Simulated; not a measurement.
## Gradients around a point defect in SiO2 with Cl replacing O

Defect: Cl replacing O, cell charge +1, 24 atoms; a supercell of SiO2 (cristobalite type, P4_12_12) built from a COD entry, with the ions relaxed around the defect (PBE).

```yaml
crystal:
  lattice:
    - [0.00000, 4.98200, 6.96300]
    - [4.98200, 0.00000, 6.96300]
    - [4.98200, 4.98200, 0.00000]
  atoms:
    - { symbol: Si, position: [0.00896, 0.95700, 0.35349] }
    - { symbol: Si, position: [0.49669, 0.50395, 0.80521] }
    - { symbol: Si, position: [0.44343, 0.80270, 0.38447] }
    - { symbol: Si, position: [0.90539, 0.36145, 0.83185] }
    - { symbol: Si, position: [0.25648, 0.24850, 0.42899] }
    - { symbol: Si, position: [0.73377, 0.76297, 0.94945] }
    - { symbol: Si, position: [0.07268, 0.67989, 0.11228] }
    - { symbol: Si, position: [0.55772, 0.18313, 0.63462] }
    - { symbol: Cl, position: [0.08291, 0.16218, 0.08611] }
    - { symbol: O, position: [0.55601, 0.64064, 0.58715] }
    - { symbol: O, position: [0.39392, 0.03065, 0.34637] }
    - { symbol: O, position: [0.86811, 0.57637, 0.81387] }
    - { symbol: O, position: [0.40610, 0.27591, 0.47767] }
    - { symbol: O, position: [0.89571, 0.78554, 0.98016] }
    - { symbol: O, position: [0.28400, 0.66226, 0.95706] }
    - { symbol: O, position: [0.79684, 0.11476, 0.50030] }
    - { symbol: O, position: [0.12830, 0.44939, 0.24930] }
    - { symbol: O, position: [0.56931, 0.98100, 0.80705] }
    - { symbol: O, position: [0.07879, 0.24263, 0.63986] }
    - { symbol: O, position: [0.60256, 0.70327, 0.17293] }
    - { symbol: O, position: [0.22444, 0.82297, 0.43531] }
    - { symbol: O, position: [0.70442, 0.35434, 0.91704] }
    - { symbol: O, position: [0.45877, 0.36212, 0.75960] }
    - { symbol: O, position: [0.97469, 0.83639, 0.26986] }
```

Atom numbers follow the list; atoms alike are taken as one site, whose name carries the number of the first.

The defect sits at fractional position (0.0829, 0.1622, 0.0861).

Method: Kohn–Sham DFT, PBE, plane waves and PAW, scalar-relativistic, 420 eV cutoff, Γ-centred 3×3×3 k-points, Fermi–Dirac smearing 0.01 eV, cell charge +1.

V_zz is the principal component of the electric field gradient with the largest magnitude, η = (V_xx − V_yy)/V_zz and C_Q = eQV_zz/h.

Moments used: Q(35Cl) = -81.12 mb; Q(17O) = -25.58 mb. A dash for C_Q marks nuclei without such a moment.

The last gradient column comes from a run on the pure host: its own cell of 12 atoms at the same lattice, PBE, 6×6×4 k-points, ions relaxed with PBE. Small differences can come from the two k-meshes.

Q: What gradients do the nuclei at and around the defect feel?

A: The run is not spin-polarised.

```tsv
site	atoms alike	distance (Å)	V_zz (10²¹ V/m²)	η	C_Q (MHz)	V_zz (η) in the pure host
Cl	1	0.00	17.81	0.94	-34.9	O 9.50 (0.18)
Si4	1	2.17	7.31	0.09	–	-0.38 (0.74)
Si1	1	2.19	7.38	0.12	–	-0.38 (0.74)
O21	1	2.81	9.83	0.29	-6.08	9.50 (0.18)
O12	1	2.88	9.22	0.23	-5.70	9.50 (0.18)
O19	1	2.94	9.47	0.15	-5.86	9.50 (0.18)
O16	1	3.02	9.85	0.14	-6.09	9.50 (0.18)
O22	1	3.02	8.87	0.46	-5.49	9.50 (0.18)
O24	1	3.13	9.80	0.14	-6.06	9.50 (0.18)
Si2	1	4.65	1.16	0.51	–	-0.38 (0.74)
O10	1	4.87	8.44	0.43	-5.22	9.50 (0.18)
```

The nearest sites are listed, then the nearest (where missing) and the farthest of each element: 11 of 24 sites, with |V_zz| up to 9.83 on the others.

Against the pure host, among the host's own atoms, the gradient tensor moves most on Si4 at 2.17 Å, by 7.43 along its most changed direction (V_zz from -0.38 to 7.31, now along another axis); on O10, the farthest listed (4.87 Å), it moves by 1.50. On Si4, Si1 and Si2 the largest value lies along another axis than in the host, so the two V_zz can't be compared directly.

The impurity has 2 Si at 2.17–2.19 Å, angle 121°. It stands 0.6 Å off the host's site.

The defect repeats with the cell of 24 atoms, so it feels its images. Si2 and O10 lie about as near to a second image as to the first, so V_zz and η there (zeros too) aren't those beside a lone defect. A uniform background compensates the cell's charge. Where η is near 1 the sign of V_zz means little.

Run times: of two timed runs behind this (inputs of 12 to 24 atoms), the shorter took 83 s of wall time and the longer 6.9 min, on one thread of Arm Neoverse V1 or Arm Neoverse V2. Launch command: `dft run input.yaml --threads 1 --pin off --max-ram 3072MiB --backend cpu --events-out ev --progress --plain --runs-dir out`. The machines were shared, so the times are rough. The program was a development build.
